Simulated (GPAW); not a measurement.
Runs of GPAW 26.7.0 on CuF2. The structure is tetragonal, space group P4/mmm (No. 123). Conventional cell: a = 3.747 Å, b = 3.747 Å, c = 3.607 Å, α = 90.00°, β = 90.00°, γ = 90.00°. Cu (site symmetry 4/mmm) is surrounded by 4 F at 1.87 Å. F (site symmetry mmm) is surrounded by 2 Cu at 1.87 Å. The cell comes from a database or a generator and needn't be the stable form of this composition.

| level | U | pressure (GPa) |
| --- | --- | --- |
| PBEsol+U | Cu d U = 2 eV | -2.9 |
| PBEsol+U | Cu d U = 3 eV | (b) |
| PBEsol+U | Cu d U = 1 eV | -2.9 |
| PBEsol+U | Cu d U = 8 eV | (a) |
| PBEsol | - | -2.8 |
| PBEsol+U | Cu d U = 6 eV | -3.2 |
| PBEsol+U | Cu d U = 4 eV | -3.1 |

Alike in all rows: task band structure; potentials or basis PAW data sets generated in the run's folder for this functional, pw; no spin polarisation; cell as given; k mesh 7 × 7 × 7; cutoff (eV) 800; smearing fermi-dirac 0.05 eV.

Problem. Estimate the missing entries.

Solution. (a) -3.4; (b) -3.0.

Caveats: with these Cu and Au data sets, volumes or pressures lay over 1.5 % or 2 GPa off other programs in two to four cells of ten; an odd number of electrons without spin polarisation forces a metal; a magnetic or distorted state may lie lower; the run has no spin polarisation; U without spin polarisation on a metal has little footing (some runs).

Wall times with 3 atoms in the input: PBEsol band structure, 48 s; PBEsol+U band structure (6 runs), 48 to 49 s each. They ran on one thread of AMD EPYC 7R43 (Zen 3). This isn't a like-for-like benchmark. The hosts were shared with other jobs.
